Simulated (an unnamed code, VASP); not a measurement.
CsH: VASP beside the unnamed code

The input INCAR:

```
PREC     = Accurate       # precision mode
ENCUT    = 520            # plane-wave cutoff, eV
EDIFF    = 1E-7           # SCF threshold, eV
ISMEAR   = -1             # smearing method
SIGMA    = 0.05           # smearing width, eV
LREAL    = False          # projectors in reciprocal space
LASPH    = True           # aspherical terms in the spheres
NELM     = 80             # most SCF steps
ALGO     = Normal         # electronic algorithm
ISIF     = 2              # what is computed and relaxed
LWAVE    = False          # write WAVECAR
LCHARG   = False          # write CHGCAR
GGA      = PE             # functional
NBANDS   = 12             # bands
```

The input KPOINTS:

```
Automatic mesh
0
Gamma
  7 7 7
```

POSCAR

```
CsH
1.0
    0.0000000000      3.1666033822      3.1666033822
    3.1666033822      0.0000000000      3.1666033822
    3.1666033822      3.1666033822      0.0000000000
Cs H
1 1
Direct
    0.0000000000      0.0000000000      0.0000000000
    0.5000000000      0.5000000000      0.5000000000
```

The input input.yaml:

```yaml
crystal:
  lattice:
    - [0.0, 3.1666033822, 3.1666033822]
    - [3.1666033822, 0.0, 3.1666033822]
    - [3.1666033822, 3.1666033822, 0.0]
  atoms:
    - { symbol: Cs, position: [0.0, 0.0, 0.0] }
    - { symbol: H, position: [0.5, 0.5, 0.5] }
hamiltonian:
  xc: pbe
  pseudopotentials: { kind: paw }
kpoints:
  mp_grid: { grid: [7, 7, 7] }
scf:
  occupations: { method: fermi_dirac, width: 0.05 }
output:
  forces: true
  stress: true
  eigenvalues: true
```

Change from the starting cell: volume scaled by 0.98.

Alike in both runs: task single point; functional PBE; k mesh 7 × 7 × 7; occupations fermi-dirac, width 0.05 eV; no spin polarisation.

```csv
,VASP,unnamed code
version,VASP 6.6.1,unnamed code
potentials or method,"VASP PAW PBE potentials, release 64 (Cs_sv, H)",unnamed-code PAW
plane-wave cutoff (eV),520,420
valence electrons in the cell,10,10
```

```csv
,VASP,unnamed code,unnamed code less VASP
gap on the k mesh at the Fermi level (eV),2.54,2.56,+0.013
least direct gap on the mesh (eV),2.54,2.56,+0.013
pressure (GPa),0.5,0.5,-0.02
```

The functional is the same, so the differences come from potentials, cutoffs and numerics.

Caveats: spin-orbit coupling is left out, which moves the levels of the heavy elements; an odd mesh through Γ misses points on the zone boundary, where band edges often lie (VASP); odd divisions of the mesh miss points on the zone boundary, where band edges often lie, so the gap on the mesh can be too wide (unnamed code).

Cost of the runs:

|  | VASP | unnamed code |
| --- | --- | --- |
| wall time | not given | 0.62 s |
| run on | 1 core | 2 threads |
| processor | AMD EPYC 7R43 (Zen 3) | Arm Neoverse V1 |
| launch command | `mpirun -np 1 vasp_std > vasp.out` | `dft run input.yaml --threads 2 --pin off --max-ram 5120MiB --backend cpu --events-out ev --progress --plain --runs-dir out` |

Each time is that of a single run on a host shared with other jobs, which can slow it. A run may also have computed things that aren't shown. The unnamed code was a development build. These times show the scale of the cost.
